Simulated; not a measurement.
## Calculated with an electronic-structure code: CaBe2Ge2, settings compared

Launch command:

```bash
dft run input.yaml --threads 1 --pin off --max-ram 2560MiB --backend cpu --events-out ev --progress --plain --runs-dir out
```

Input:

```yaml
crystal:
  lattice:
    - [4.011447, 0.0, 0.0]
    - [0.0, 4.011447, 0.0]
    - [0.0, 0.0, 9.898895]
  atoms:
    - { symbol: Ge, position: [0.25, 0.25, 0.368] }
    - { symbol: Ge, position: [0.75, 0.75, 0.632] }
    - { symbol: Ca, position: [0.25, 0.25, 0.749] }
    - { symbol: Ca, position: [0.75, 0.75, 0.251] }
    - { symbol: Be, position: [0.25, 0.25, 0.108] }
    - { symbol: Be, position: [0.75, 0.75, 0.892] }
    - { symbol: Ge, position: [0.75, 0.25, 0.0] }
    - { symbol: Ge, position: [0.25, 0.75, 0.0] }
    - { symbol: Be, position: [0.75, 0.25, 0.5] }
    - { symbol: Be, position: [0.25, 0.75, 0.5] }
  symmetry: { tolerance: 0.0003 }
kpoints:
  mp_grid: { grid: [5, 5, 2], shift: [0, 0, 0] }
magnetization:
  spin_polarized: false
scf:
  occupations: { method: fermi_dirac }
hamiltonian:
  pseudopotentials: { kind: paw }
  xc: pbe
basis:
  ecutwfc: 420
output:
  forces: true
  stress: true
  eigenvalues: true
```

Origin of the cell: a database entry, scaled a little.

The smearing width isn't typed, so it takes its default of 0.1 eV.

Output of this run (shortened):

```
Pseudopotentials: kind: paw
Pseudopotential: Ge, paw, valence charge 14, recommended cutoff 420 eV (normal), Ge.paw
Pseudopotential: Ca, paw, valence charge 10, recommended cutoff 420 eV (normal), Ca.paw
Pseudopotential: Be, paw, valence charge 2, recommended cutoff 420 eV (normal), Be.paw
Functional definition: PBE
  exchange = pbe_x(kappa = kappa, mu = beta*pi^2/3)
  correlation = pbe_c(beta = beta)
Crystal: 10 atoms, lattice volume = 159.290 Å³
Basis set: ecut = 420 eV, 3097 PW (Γ), exchange–correlation on 54×54×144 points (8 copies of the dense FFT grid, shifted against one another)
Bands: 52, of which v1, the nominal top of the filled ones, is band 42 counted from 1 (41 counted from 0)
Symmetry: 16 space group operations
Space group: P4/nmm (ITA 129), of the structure as read, at distance tolerance 1.6e-3 Å
[… 7 lines left out …]
Initial density: superposition of atomic densities (neutral atoms: chi_scale 0, normalization atom), corrected by the library's trained network
Functional: x = pbe(κ = 0.804, μ = 0.219515), c = pbe(β = 0.066725)
SCF iter   1: F=—  HF=-21186.764358 eV  Δρ=1.37e-3  dr2=8.19e-3
SCF iter   2: F=—  HF=-21186.764887 eV  Δρ=8.80e-4  dr2=3.43e-3
SCF iter   3: F=—  HF=-21186.764595 eV  Δρ=1.65e-4  dr2=3.71e-4
SCF iter   4: F=—  HF=-21186.764561 eV  Δρ=9.87e-5  dr2=1.04e-4
SCF iter   5: F=—  HF=-21186.764554 eV  Δρ=5.82e-5  dr2=1.41e-5
SCF iter   6: F=—  HF=-21186.764503 eV  Δρ=1.68e-5  dr2=8.54e-7
SCF iter   7: F=-21186.764503 eV  HF=-21186.764503 eV  Δρ=3.45e-6  dr2=2.76e-8
SCF 1 converged in 7 iterations: F = -21186.764503 eV  dr2 = 2.76e-8
SCF converged after 7 iterations
Free energy (F): -21186.764503 eV
Harris-Foulkes:  -21186.764503 eV  (|F-HF|=8.59e-9)
Internal energy: -21186.693718 eV  (E = F + TS)
E sigma→0 (E₀):  -21186.729110 eV
Entropy (-TS):   -0.070785 eV (-7.078 meV/atom)
Fermi energy:    9.589456 eV
--- Per-component energies (eV) ---
  E_band       = -719.267998
  E_kinetic    = 1087.165079
  E_local      = -11236.900682  (includes V_loc(G=0)·N_el)
  E_nonlocal   = 1818.654502
  E_hartree    = 4842.719561
  E_xc         = -658.549434
  E_vxc        = -687.953160  (∫ρ·V_xc dr)
  E_paw        = -10033.565605  (= ΣΔE_a)
  E_vpaw       = -1385.675272  (= ΣTr[D̂ρ^β])
  E_aug_tail   = 0.001242  (compensation charges beyond the density's cutoff)
  E_ewald      = -7006.218382
  E_smearing   = -0.070785  (= −TS)
  Σ components = -21186.764503   (vs F -21186.764503, Δ=0.00e0)
--- Forces (eV/Å), atoms counted from 1 ---
  atom   1  Ge     0.000000     0.000000    -0.377785
  atom   2  Ge     0.000000     0.000000     0.377785
  atom   3  Ca    -0.000000     0.000000    -0.065508
[… 2 lines left out …]
  atom   6  Be    -0.000000     0.000000    -1.988542
  atom   7  Ge     0.000000     0.000000    -0.000000
  atom   8  Ge     0.000000     0.000000    -0.000000
  atom   9  Be     0.000000     0.000000    -0.000000
  atom  10  Be     0.000000     0.000000    -0.000000
  max |Σ_I F_I| component: 6.94e-17 eV/Å
--- Stress (GPa, compression-positive) ---
        3.188168       0.000000       0.000000
        0.000000       3.188168       0.000000
        0.000000       0.000000       0.687599
  P = ⅓ Tr σ = 2.3546 GPa (23.546 kbar)
```

The same input was run again with these changes:

1. `scf.algorithm` default → direct_min
2. `kpoints.mp_grid.shift` [0, 0, 0] → [0.5, 0.5, 0.5]
3. `scf.mixing.preconditioner` default → local_kerker

```json
{"run": "base", "end": "converged", "SCF iterations": "7", "P (GPa)": "2.35", "max force component (eV/Å)": "1.989", "gap on mesh (eV)": "none", "moment (μB)": "–", "ΔE(σ→0) (meV/atom)": "0"}
{"run": "1", "end": "converged", "SCF iterations": "5", "P (GPa)": "2.35", "max force component (eV/Å)": "1.989", "gap on mesh (eV)": "none", "moment (μB)": "–", "ΔE(σ→0) (meV/atom)": "0.00"}
{"run": "2", "end": "converged", "SCF iterations": "7", "P (GPa)": "2.56", "max force component (eV/Å)": "1.978", "gap on mesh (eV)": "none", "moment (μB)": "–", "ΔE(σ→0) (meV/atom)": "4.02"}
{"run": "3", "end": "converged", "SCF iterations": "6", "P (GPa)": "2.35", "max force component (eV/Å)": "1.989", "gap on mesh (eV)": "none", "moment (μB)": "–", "ΔE(σ→0) (meV/atom)": "0.00"}
```

Energies are compared only where functional, datasets, charge and starting cell are the same.

Caveats of the base run: the k mesh is coarse if the cell is a metal.

Time of the base run: 8.7 s on 1 thread of AMD EPYC 7R43 64-Core Processor (Zen 3), on a shared host, peak memory 0.44 GiB, from the program's own first density.
